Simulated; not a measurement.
# TiNb (Cmmm): equation of state

Aim: energy against volume of TiNb in PBEsol, for its equilibrium volume and stiffness.

Everything below comes from runs of the program. Logs are shortened: lines on timing, memory, paths and dates and some standing lists are left out, and cuts for length are marked.

## 1. The crystal as given

Symmetry: Cmmm, No. 65, orthorhombic system. Conventional cell: a = 3.282 Å, b = 4.636 Å, c = 4.646 Å, α = 90.00°, β = 90.00°, γ = 90.00°. Nb (site symmetry mmm) is surrounded by 4 Nb at 2.84 Å and 4 Ti at 2.84 Å. Around Ti (site symmetry mmm) lie 4 Ti at 2.84 Å and 4 Nb at 2.84 Å.

The cell comes from a database or a generator and needn't be the stable form of this composition.

## 2. Equation of state, PBEsol

Potentials or basis: all-electron LAPW, scalar-relativistic.

No new run: the results of the series are fitted here.

What came out:

* Equilibrium volume: 16.92 Å³/atom
* Bulk modulus at fixed shape and positions: 145 GPa
* Pressure derivative of the bulk modulus: 3.5

Energy against volume, from the lowest point:
| volume (Å³/atom) | energy (meV/atom) |
| --- | --- |
| 16.612 | 2.61 |
| 16.966 | 0.00 |
| 17.319 | 4.01 |
| 17.673 | 14.06 |
| 18.026 | 29.62 |
| 18.380 | 50.20 |
| 18.733 | 75.34 |

Caveat: the cell was scaled at fixed shape and fractional positions, which overstates the stiffness of a crystal with free parameters, most of all of layers and chains.

Cost: the PBEsol equation of state behind this (2 atoms in its input) took 4.3 min of wall time on one thread of Arm Neoverse V1. The host was shared, so the time is rough. The program was a development build.
